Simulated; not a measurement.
Relaxed bulk Hf2S:

```cif
data_structure
_symmetry_space_group_name_H-M 'P6_3/mmc'
_symmetry_Int_Tables_number 194
_cell_length_a 3.3882
_cell_length_b 3.3882
_cell_length_c 11.8050
_cell_angle_alpha 90.000
_cell_angle_beta 90.000
_cell_angle_gamma 120.000
_cell_volume 117.36
loop_
_atom_site_label
_atom_site_type_symbol
_atom_site_symmetry_multiplicity
_atom_site_Wyckoff_symbol
_atom_site_fract_x
_atom_site_fract_y
_atom_site_fract_z
_atom_site_occupancy
Hf1 Hf 4 f 0.66667 0.33333 0.89940 1
S1 S 2 b 0.00000 0.00000 0.75000 1
```

Miller indices refer to the conventional cell of P6_3/mmc (No. 194), a = 3.388 Å, b = 3.388 Å, c = 11.805 Å, α = 90.00°, β = 90.00°, γ = 120.00°.

The (001) slab of 12 planes, 21.2 Å thick with 15 Å of vacuum as cut; outer planes Hf (top) and Hf (bottom).

Theory: DFT PBE, scalar-relativistic, plane waves, PAW. Cutoff 420 eV; k points 12×12×1 on the computed 12-atom cell (Γ-centred); Gaussian smearing, width 0.10 eV; no spin polarisation. A dipole correction removes the field between periodic images along c.

With the atoms at the bulk's places:

```
Surface energy (mean of both faces) : 2.34 J/m²
Work function                       : 4.33 eV
```

Problem. What changes when all atoms relax within this surface cell and its symmetry?

Solution. The energy falls by 0.018 J/m² a face, and the largest move is 0.05 Å.

```
Surface energy (mean of both faces) : 2.33 J/m²
Work function                       : 4.38 eV
```

```tsv
plane (bottom to top)	atoms	spacing to next, bulk (Å)	relaxed (Å)	change (%)
1	Hf	1.764	1.715	-2.8
2	S	1.764	1.744	-1.1
3	Hf	2.375	2.393	+0.7
4	Hf	1.764	1.763	-0.1
5	S	1.764	1.762	-0.1
6	Hf	2.375	2.377	+0.1
7	Hf	1.764	1.762	-0.1
8	S	1.764	1.763	-0.1
9	Hf	2.375	2.393	+0.7
10	Hf	1.764	1.744	-1.1
11	S	1.764	1.715	-2.8
12	Hf
```

Spin-orbit coupling is left out, which matters for the bands of heavy elements.

Wall time of the runs, where recorded: PBE single point (2 runs, 6 to 12 atoms), 63 s to 4.3 min each; PBE cell relaxation (6 atoms), 4.1 min; PBE relaxation (12 atoms), 9.7 min. They ran on one thread of various AMD EPYC and Intel Xeon processors. Launch command: `dft run input.yaml --threads 1 --pin off --max-ram 2560MiB --backend cpu --events-out ev --progress --plain --runs-dir out`. This isn't a like-for-like benchmark. The hosts were shared, so the times are rough. The program was a development build.
